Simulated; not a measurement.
Input and command of a calculation (plane waves; scalar-relativistic PAW potentials unless the input names others):

```yaml
crystal:
  lattice:
    - [-7.9011978743, 0.0, 0.0]
    - [-3.9505989372, -6.8426380795, 0.0]
    - [-3.9505989372, -2.2808793599, 6.4582216709]
  atoms:
    - { symbol: Zn, position: [0.4961697941, 0.4961697941, 0.0114906177] }
    - { symbol: Zn, position: [1.0036384616, 0.0036384616, 0.4890846153] }
    - { symbol: Zn, position: [0.4961697941, 0.9961697941, 0.0114906177] }
    - { symbol: Zn, position: [0.9961697941, 0.9961697941, 0.0114906177] }
    - { symbol: Zn, position: [0.5036384616, 0.0036384616, 0.4890846153] }
    - { symbol: Zn, position: [0.0036384616, 0.5036384616, 0.4890846153] }
    - { symbol: Zn, position: [0.5036384616, 0.5036384616, 0.4890846153] }
    - { symbol: Se, position: [0.8755486756, 0.8755486756, 0.8733539732] }
    - { symbol: Se, position: [0.3755486756, 0.8755486756, 0.8733539732] }
    - { symbol: Se, position: [0.8755486756, 0.3755486756, 0.8733539732] }
    - { symbol: Se, position: [0.3755486756, 0.3755486756, 0.8733539732] }
    - { symbol: S, position: [0.3746440687, 0.3746440687, 0.3760677939] }
    - { symbol: S, position: [0.8746440687, 0.3746440687, 0.3760677939] }
    - { symbol: S, position: [0.3746440687, 0.8746440687, 0.3760677939] }
    - { symbol: S, position: [0.8746440687, 0.8746440687, 0.3760677939] }
total_charge: -2
basis:
  ecutwfc: 420
kpoints:
  mp_grid: { grid: [3, 3, 4] }
hamiltonian:
  xc: pbe
scf:
  occupations: { method: gaussian, width: 0.05 }
  convergence: { dr2_threshold: 1.0e-16 }
  max_iter: 80
output:
  forces: true
  eigenvalues: true
  stress: true
relax:
  adjacent_minimum: "off"
  f_tol: 0.02
  max_steps: 50
```

```bash
dft run input.yaml --threads 4 --pin off --max-ram 9216MiB --backend cpu --events-out ev --progress --plain --runs-dir out
```

Abridged log:
```
Warning: crystal.symmetry: narrowed to the stabiliser of the k-point mesh — unitary ops 6 → 2; excluded 4 operations that carry a point of the 3×3×4 mesh (shift [0, 0, 0]) off the mesh (the run samples exactly the mesh kpoints.mp_grid names, as under crystal.symmetry.detect: false, and its converged state has the mesh's symmetry, not the crystal's; ε∞, the Born charges and the force constants of a linear response (`dielectric:` by the response, `phonons.method: dfpt`) are averaged over those of the crystal's operations that the state keeps within a tolerance, where `mesh_tensors`, `unaveraged_ ...
Basis set: ecut = 420 eV, 6855 PW (Γ), exchange–correlation on 108×108×108 points (8 copies of the dense FFT grid, shifted against one another)
Bands: 105, of which v1, the nominal top of the filled ones, is band 87 counted from 1 (86 counted from 0)
Symmetry: 2 space group operations
k-points: 14 of 36 (time reversal used)
SCF iter   1: F=—  HF=-48718.077113 eV  |F-HF|=—  |Δ(HF+E_count)|=         —  Δρ=5.26e-2  dr2=7.77e0  ethr=1.77e-3  ⟨swp⟩=7.4  Hψ=6343  notcnv=0  defer=22
SCF iter   2: F=—  HF=-48715.917586 eV  |F-HF|=—  |Δ(HF+E_count)|=    2.16e0  Δρ=1.38e-2  dr2=9.19e-1  ethr=1.77e-3  ⟨swp⟩=3.0  Hψ=2699  notcnv=0  defer=149
SCF iter   3: F=—  HF=-48715.393857 eV  |F-HF|=—  |Δ(HF+E_count)|=   5.24e-1  Δρ=1.05e-2  dr2=6.08e-1  ethr=5.28e-4  ⟨swp⟩=2.0  Hψ=2621  notcnv=0  defer=151
SCF iter   4: F=—  HF=-48715.202352 eV  |F-HF|=—  |Δ(HF+E_count)|=   1.92e-1  Δρ=3.51e-3  dr2=1.20e-1  ethr=3.49e-4  ⟨swp⟩=2.3  Hψ=2254  notcnv=0  defer=151
SCF iter   5: F=—  HF=-48715.172377 eV  |F-HF|=—  |Δ(HF+E_count)|=   3.00e-2  Δρ=1.02e-3  dr2=1.28e-2  ethr=6.92e-5  ⟨swp⟩=2.1  Hψ=3003  notcnv=0  defer=163
SCF iter   6: F=—  HF=-48715.166430 eV  |F-HF|=—  |Δ(HF+E_count)|=   5.95e-3  Δρ=5.14e-4  dr2=2.52e-3  ethr=7.35e-6  ⟨swp⟩=2.0  Hψ=2525  notcnv=0  defer=163
SCF iter   7: F=—  HF=-48715.167316 eV  |F-HF|=—  |Δ(HF+E_count)|=   8.86e-4  Δρ=5.61e-4  dr2=7.81e-4  ethr=1.45e-6  ⟨swp⟩=2.0  Hψ=2189  notcnv=0  defer=163
SCF iter   8: F=—  HF=-48715.167060 eV  |F-HF|=—  |Δ(HF+E_count)|=   2.56e-4  Δρ=2.10e-4  dr2=1.18e-4  ethr=4.49e-7  ⟨swp⟩=2.0  Hψ=2133  notcnv=0  defer=163
   ...
SCF iter  12: F=—  HF=-48715.779540 eV  |F-HF|=—  |Δ(HF+E_count)|=    0.00e0  Δρ=2.08e-8  dr2=2.52e-12  ethr=1.45e-14 (applied; sched 1.00e-12)  ⟨swp⟩=2.0  Hψ=2251  notcnv=0  defer=157
SCF iter  13: F=—  HF=-48715.779540 eV  |F-HF|=—  |Δ(HF+E_count)|=  4.37e-11  Δρ=9.56e-9  dr2=3.03e-13  ethr=1.45e-15 (applied; sched 1.00e-12)  ⟨swp⟩=2.0  Hψ=2251  notcnv=0  defer=157
SCF iter  14: F=—  HF=-48715.779540 eV  |F-HF|=—  |Δ(HF+E_count)|=  1.46e-11  Δρ=1.00e-8  dr2=2.13e-13  ethr=1.74e-16 (applied; sched 1.00e-12)  ⟨swp⟩=2.0  Hψ=2251  notcnv=0  defer=157
SCF iter  15: F=—  HF=-48715.779540 eV  |F-HF|=—  |Δ(HF+E_count)|=  1.46e-11  Δρ=1.70e-9  dr2=1.16e-14  ethr=1.22e-16 (applied; sched 1.00e-12)  ⟨swp⟩=2.0  Hψ=2131  notcnv=0  defer=157
SCF iter  16: F=—  HF=-48715.779540 eV  |F-HF|=—  |Δ(HF+E_count)|=  1.46e-11  Δρ=6.11e-10  dr2=1.78e-15  ethr=6.65e-18 (applied; sched 1.00e-12)  ⟨swp⟩=2.0  Hψ=2531  notcnv=0  defer=157
SCF iter  17: F=—  HF=-48715.779540 eV  |F-HF|=—  |Δ(HF+E_count)|=    0.00e0  Δρ=5.41e-10  dr2=7.55e-16  ethr=1.02e-18 (applied; sched 1.00e-12)  ⟨swp⟩=2.0  Hψ=2531  notcnv=0  defer=157
SCF iter  18: F=—  HF=-48715.779540 eV  |F-HF|=—  |Δ(HF+E_count)|=    0.00e0  Δρ=1.89e-10  dr2=1.48e-16  ethr=9.19e-19 (applied; sched 1.00e-12)  ⟨swp⟩=2.0  Hψ=2485  notcnv=0  defer=157
SCF iter  19: F=-48715.779540 eV  HF=-48715.779540 eV  |F-HF|=1.46e-11  |Δ(HF+E_count)|=  1.46e-11  Δρ=8.75e-11  dr2=3.71e-17  ethr=1.00e-12  ⟨swp⟩=7.9  Hψ=3977  notcnv=0
SCF 4 converged in 19 iterations: F = -48715.779540 eV  dr2 = 3.71e-17
relax step   4: F+E_penalty+E_count = -48715.77953999 eV  Δ(F+E_penalty+E_count) = -3.967e-3 eV  max|allowed force component| = 1.600e-2 eV/Å  Δτ_max = 0.0097 Å  (19 SCF iters, accepted)
SCF converged after 19 iterations
Free energy (F): -48715.779540 eV
Harris-Foulkes:  -48715.779540 eV  (|F-HF|=1.46e-11)
Internal energy: -48715.779540 eV  (E = F + TS)
E sigma→0 (E₀):  -48715.779540 eV
Fermi energy:    6.317479 eV
--- Forces (eV/Å), atoms counted from 1 ---
  atom   1  Zn    -0.00001300     0.00031923    -0.00586128
  atom   2  Zn    -0.00003302     0.00754133     0.00915602
  atom   3  Zn    -0.00032335    -0.00018669    -0.00587530
  atom   4  Zn     0.00026996    -0.00017087    -0.00586128
  atom   5  Zn    -0.00002788    -0.00001610    -0.00291026
  atom   6  Zn    -0.00654263    -0.00377739     0.00913581
  atom   7  Zn     0.00651447    -0.00379926     0.00915602
  atom   8  Se     0.00002389    -0.00311251    -0.00150027
  atom   9  Se     0.00001904     0.00001099     0.00325094
  atom  10  Se     0.00270388     0.00156108    -0.00149426
  atom  11  Se    -0.00268357     0.00157694    -0.00150027
  atom  12  S      0.00002790    -0.00189026     0.00343413
  atom  13  S      0.00001073     0.00000620    -0.01599545
  atom  14  S      0.00167664     0.00096801     0.00343106
  atom  15  S     -0.00162306     0.00096929     0.00343413
--- Stress (GPa, compression-positive) ---
       -1.801052       0.000244      -0.000971
        0.000244      -1.801334      -0.000561
       -0.000971      -0.000561      -1.744034
  P = ⅓ Tr σ = -1.7821 GPa (-17.821 kbar)
--- Relaxed structure (4 steps of the walk, 4 accepted, 0 SCFs on fresh bases) ---
  F+E_penalty+E_count = -48715.77953999 eV   max|allowed force component| = 1.600e-2 eV/Å
  atoms:
    - { symbol: Zn, position: [0.51055113, 0.48359597, -0.00469785] }
    - { symbol: Zn, position: [0.99052453, 0.01511488, 0.50384158] }
    - { symbol: Zn, position: [0.51055206, 1.01055206, -0.00469451] }
    - { symbol: Zn, position: [0.98359597, 1.01055113, -0.00469785] }
    - { symbol: Zn, position: [0.50402979, 0.00402979, 0.48791311] }
    - { symbol: Zn, position: [-0.00947367, 0.49052632, 0.50383618] }
    - { symbol: Zn, position: [0.51511488, 0.49052453, 0.50384158] }
    - { symbol: Se, position: [0.88499334, 0.84924464, 0.88076505] }
    - { symbol: Se, position: [0.37512108, 0.87512108, 0.87463313] }
    - { symbol: Se, position: [0.88499528, 0.38499528, 0.88075717] }
    - { symbol: Se, position: [0.34924464, 0.38499334, 0.88076505] }
    - { symbol: S, position: [0.37559003, 0.37646986, 0.37234929] }
    - { symbol: S, position: [0.87693998, 0.37693998, 0.36918166] }
    - { symbol: S, position: [0.37558524, 0.87558524, 0.37235447] }
    - { symbol: S, position: [0.87646986, 0.87559003, 0.37234929] }
```

One setting here is needlessly strict: a threshold far tighter than needed (scf.convergence.dr2_threshold: not typed → 1e-16). It leaves the result as it was and can only cost iterations: the run converged in 90 SCF iterations over all its steps (reference: 31) with an energy at zero smearing within 0.01 meV/atom of the reference's, pressure -1.78 GPa (with the neutralising background of the charged cell), largest force 0.016 eV/Å, gap on the mesh 1.18 eV. The program drops the symmetry operations that the mesh breaks, which leaves more k-points to solve, 14 here. A reference run from the same start on usual settings converged, and the end of its own relaxation has pressure -1.78 GPa (with the neutralising background of the charged cell), largest force 0.016 eV/Å, gap on the mesh 1.18 eV (its cell was held, or driven to that pressure on purpose).

It took 2.9 min on 4 threads of Arm Neoverse V1 (shared host), peak memory 1.3 GiB.